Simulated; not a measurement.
The system is Cl.

```
Cl
1.0
     3.14500   -2.25000    0.00000
     3.14500    2.25000    0.00000
     0.00000    0.00000    8.21000
Cl
4
Direct
  0.37000 0.63000 0.40000
  0.13000 0.87000 0.90000
  0.63000 0.37000 0.60000
  0.87000 0.13000 0.10000
```

Base run:

```yaml
Program: an electronic-structure code
Functional: LDA
Potentials_or_basis: all-electron LAPW, scalar-relativistic
Cutoff: 283 eV (chosen from the basis error)
Basis_error_allowed: 0.002 eV/atom
k_mesh: 7 × 7 × 4
Occupations: fermi-dirac, width 0.05 eV
Spin: no spin polarisation
```

Its results: band gap on the k mesh 2.34 eV, indirect (least direct gap 2.40 eV); pressure -2.4 GPa; largest force 0.193 eV/Å.

The run is repeated on the same cell with these changes: functional from LDA to r2SCAN. What comes out?

Band gap on the k mesh 2.88 eV, indirect (least direct gap 2.93 eV); pressure -0.7 GPa; largest force 0.201 eV/Å.

r2SCAN gives the wider gap, since meta-GGAs in the generalised Kohn-Sham scheme recover part of the derivative discontinuity.

Wall-clock times with 4 atoms in the input: LDA band structure, 23 s; r2SCAN band structure, 28 s. They ran on 2 threads of Arm Neoverse V2. The times give a sense of scale, and aren't a controlled comparison. The hosts were shared with other jobs. The program was a development build.
